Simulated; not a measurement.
**How much do the gradients of Na2MoO4 depend on the method?**

Cell: a Materials Project structure (computed, not necessarily an observed phase), atoms as given.

Space group Fd-3m:1 (No. 227); a = 9.0313 Å.

| site | Wyckoff | site symmetry | x | y | z |
| --- | --- | --- | --- | --- | --- |
| Na | 16d | .-3m | 0.1250 | 0.1250 | 0.6250 |
| Mo | 8a | -43m | 0.5000 | 0.5000 | 0.0000 |
| O | 32e | .3m | 0.8633 | 0.8633 | 0.3633 |

One atom of each set is listed; the run and its k-mesh use a cell of 14 atoms with edges of 6.39, 6.39, 6.39 Å.

First run. Level of theory: DFT, PBE, plane waves and PAW, scalar-relativistic, 420 eV cutoff, Γ-centred 5×5×5 k-points, Fermi–Dirac smearing 0.02 eV.

| site | V_zz (10²¹ V/m²) | η |
| --- | --- | --- |
| Na | 1.00 | 0.00 |
| O | 2.31 | 0.00 |

Second run. The same atoms and settings, except that spin–orbit coupling is included (fully relativistic PAW files).

Task: What does the second run give?

Result: 

```csv
site,V_zz,η,change of V_zz
Na,1.00,0.00,0.00
O,2.31,0.00,0.00
```

No V_zz moves by more than 0.01. Sites without a gradient aren't listed.

At this cell the principal stresses reach 5 GPa in size with PBE, which can matter for small gradients. The largest force is 0.3 eV/Å, so the atoms aren't at the calculated equilibrium and relaxing them would move these values.

Run times: of two timed runs behind this (inputs of 14 atoms), the shorter took 5.8 s of wall time and the longer 45 s, on one thread of Intel Xeon 6975P-C (Granite Rapids). Launch command: `dft run input.yaml --threads 1 --pin off --max-ram 2560MiB --backend cpu --events-out ev --progress --plain --runs-dir out`. The hosts were shared, and the program was a development build.
